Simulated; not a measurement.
CuPt: the effect of functional

The system is CuPt.

```
Pt Cu
1.0
     1.37132    0.79173    4.27256
    -1.37132    0.79173    4.27256
     0.00000   -1.58346    4.27256
Pt Cu
1 1
Direct
  0.50000 0.50000 0.50000
  0.00000 0.00000 0.00000
```

The cell comes from a database or a generator and needn't be the stable form of this composition.

The cell isn't the ideal one: volume scaled by 1.02.

Alike in all runs:

```yaml
Program: an electronic-structure code
Task: single point
Potentials_or_basis: built-in PAW
k_mesh: 11 × 11 × 11
Occupations: fermi-dirac, width 0.05 eV
Spin: no spin polarisation
```

```tsv
functional	cutoff	pressure (GPa)
LDA	420 eV (not typed: the program's choice for these potentials)	-13.3
PBEsol	420 eV (not typed: the program's choice for these potentials)	?
r2SCAN	500 eV (not typed: the program's choice for these potentials)	-4.4
```

What does the run with functional PBEsol give?

Pressure -7.8 GPa.

Caveats: the PAW data sets come from PBE, with cores solved anew for the run's functional, which leaves a small shift of forces and pressure.

Runs at the PBE level aren't shown here.

Wall time of the runs with 2 atoms in the input: LDA single point, 5.7 s; PBEsol single point, 6.6 s; r2SCAN single point, 17 s. They ran on one thread of Intel Xeon at 2.3 GHz. The times give a sense of scale, and aren't a controlled comparison. The hosts were shared, and the program was a development build.
